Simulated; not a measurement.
Theory: DFT PBE, scalar-relativistic, plane waves, PAW. All cells share a 420 eV cutoff and Γ-centred k meshes spaced at most about 0.3 Å⁻¹ (2π included). No spin polarisation.

Temperature and zero-point effects are left out.

Compare these two cells of Si3N4, each relaxed at this level.

A. Space group P6_3/m (No. 176), hexagonal, a = 7.664 Å, c = 2.927 Å. Si is surrounded by 4 N at 1.74–1.75 Å; N on a site of symmetry m has 3 Si at 1.75 Å; N on a site of symmetry -6 is surrounded by 3 Si at 1.74 Å.

B. Space group P-43m (No. 215), cubic, a = 4.131 Å. Si is surrounded by 4 N at 1.77 Å; N is surrounded by 3 Si at 1.77 Å.

Problem. Which form is favoured at zero pressure, and by what margin per atom?

Solution. A is lower, by 243 meV/atom. A has space group P6_3/m (No. 176), 10.6 Å³/atom and a gap of 4.27 eV on its mesh; B has space group P-43m (No. 215), 10.1 Å³/atom and a gap of 2.73 eV. The lower one is the more open, so pressure narrows the difference. Origin: A, reached from a measured cell (COD); B, invented.

Kohn–Sham gaps at this level usually fall short of measured ones. Cells relaxed within their symmetry can be saddle points.
